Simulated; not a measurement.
GaAs, space group Imm2, cell relaxations under several functionals

Computed with an electronic-structure code, Python API.

At the Python prompt:
```pycon
>>> from dataclasses import dataclass
>>> import dft
>>> import numpy as np
>>> @dataclass(frozen=True)
... class RunConfig:
...     mesh: tuple[int, ...] = (8, 8, 8)
...     ecut: int = 420
...     width_ev: float = 0.01
...
>>> cfg = RunConfig()
>>> def edges_and_angles(cell):
...     cell = np.asarray(cell)
...     a, b, c = np.linalg.norm(cell, axis=1)
...     cosines = cell[1] @ cell[2] / (b * c), cell[0] @ cell[2] / (a * c), cell[0] @ cell[1] / (a * b)
...     return (a, b, c, *np.degrees(np.arccos(cosines)))
...
>>> lattice = dft.Lattice.of(
...     (-2.47805, 2.631704, 1.484833),
...     (2.47805, -2.631704, 1.484833),
...     (2.47805, 2.631704, -1.484833),
... )
>>> sites = [
...     ("Ga", (0.602063, 0.102063, 0.5)),
...     ("As", (0.952416, 0.952416, 0.0)),
... ]
>>> xtal = dft.Crystal(lattice=lattice)
>>> for symbol, position in sites:
...     xtal = xtal.atom(symbol, position)
...
>>> calculation = (
...     xtal.calculation()
...     .kpoints(*cfg.mesh)
...     .basis(cfg.ecut)
...     .occupations(dft.OccupationsMethod.COLD, width=cfg.width_ev)
...     .relax(cell=True, max_steps=30)
... )
>>> levels = [("r2scan", "d4"), ("revpbe", "d3bj"), ("rpbe", "none"), ("lda", "none")]
>>> print("level            a       b       c    alpha   beta  gamma  V/atom  steps")
level            a       b       c    alpha   beta  gamma  V/atom  steps
>>> for name, dispersion in levels:
...     seen = []
...     run = calculation.functional(name, dispersion=dispersion).session().plan()
...     out = run.execute(on_event=lambda e: seen.append(e) if e["event"] == "relax_step" else None)
...     cell = out.lattice.cell_ang
...     label = name if dispersion == "none" else f"{name}+{dispersion}"
...     print("{:13s} {:7.4f} {:7.4f} {:7.4f} {:6.2f} {:6.2f} {:6.2f}".format(label, *edges_and_angles(cell)), f"{abs(np.linalg.det(cell)) / len(out.lattice.sites):7.3f} {len(seen):5d}")
...
DeckWarning: basis.ecutwfc = 420 eV is below the records' recommended 500 eV, and the density's cutoff is lower with it unless basis.ecutrho_ratio is high enough to keep the records' density cutoff: compare with a run at a higher cutoff
r2scan+d4      3.8405  3.8405  3.8405 100.45  96.02 135.53  18.347     9
revpbe+d3bj    3.8269  3.8269  3.8269 100.55  95.57 136.04  18.015    12
rpbe           3.9448  3.9448  3.9448 100.38  96.02 135.65  19.850     8
lda            3.8128  3.8128  3.8128  98.94  97.07 136.17  17.802    16
```

From smallest to largest: LDA (17.80 Å³ an atom, -8.1 % against the start), revPBE+D3BJ (18.01 Å³ an atom, -7.0 % against the start), r2SCAN+D4 (18.35 Å³ an atom, -5.3 % against the start) and RPBE (19.85 Å³ an atom, +2.5 % against the start). The spread is 11.5 % in volume.

Caveats:
- The cutoff lies under the one recommended for these potentials in some of the runs.
- Dispersion corrections can be off by several per cent in the lattices of metals, and by several GPa in the pressure at a fixed cell.
- The mesh is modest for a metal, so energies can be off by several to tens of meV an atom and pressures by half a GPa or more; differences at equal mesh fare better.
- Edges and angles are those of the cell as typed, here a primitive one, not of the conventional cell.
- The structure comes from a database of computed cells and needn't be a stable or known phase.
- Warnings are shown shortened and without file and line.
- Finished in 3.5 min on 1 thread of AMD EPYC 7B13 (Zen 3), with other jobs on the host, peak memory 0.58 GiB.
